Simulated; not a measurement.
**Zr2CN under changes of volume**

One of the cells (12.590 Å³/atom); the others are scaled copies at fixed shape and fractional positions:

```
CELL_PARAMETERS angstrom
1.64498 0.94973 5.37262
-1.64498 0.94973 5.37262
0.00000 -1.89946 5.37262
ATOMIC_POSITIONS crystal
Zr 0.25093 0.25093 0.25093
Zr 0.74907 0.74907 0.74907
N 0.50000 0.50000 0.50000
C 0.00000 0.00000 0.00000
```

The cell comes from a database or a generator and needn't be the stable form of this composition.

| Item | Value |
| --- | --- |
| Program | unnamed code |
| Functional | LDA |
| Potentials or basis | built-in PAW |
| Cutoff | 420 eV (not typed: the program's choice for these potentials) |
| k mesh | 9 × 9 × 9 |
| Occupations | fermi-dirac, width 0.05 eV |
| Spin | no spin polarisation |

```tsv
volume (Å³/atom)	energy over the lowest point (meV/atom)	pressure (GPa)	largest force (eV/Å)
11.835	3.81	5.4	0.289
12.087	0.00	-0.4	0.224
12.339	4.89	-5.7	0.163
12.590	17.51	-10.3	0.106
12.842	37.14	-14.5	0.052
13.094	63.02	-18.3	0.001
13.346	?	?	?
```

Problem. What does the run at 13.346 Å³/atom give?

Solution. Energy over the lowest point 94.52 meV/atom; pressure -21.7 GPa; largest force 0.046 eV/Å.

Worked out: A Birch-Murnaghan fit of order 3 (a polynomial in V^(-2/3)) to the other rows has its minimum at 12.07 Å³/atom with B0 = V·E''(V) = 267 GPa and B' = 4.3 at fixed shape and positions, which overstates the stiffness. It gives 94.49 meV/atom at 13.346 Å³/atom, against the run's 94.52, and -dE/dV = -21.7 GPa, against -21.7.

Energies are extrapolated to zero smearing.

Caveats: the PAW data sets come from PBE, with cores solved anew for the run's functional, which leaves a small shift of forces and pressure.

Time and hardware: 7 timed runs behind this (LDA single point; inputs of 4 atoms) took 2.5 to 3.6 s of wall time each (median 3.3 s), on 2 threads of Intel Xeon Platinum 8259CL (Skylake/Cascade Lake). Launch command: `dft run input.yaml --threads 2 --pin off --max-ram 5632MiB --backend cpu --events-out ev --progress --plain --runs-dir out`. The hosts were shared, so the times are rough. The program was a development build.
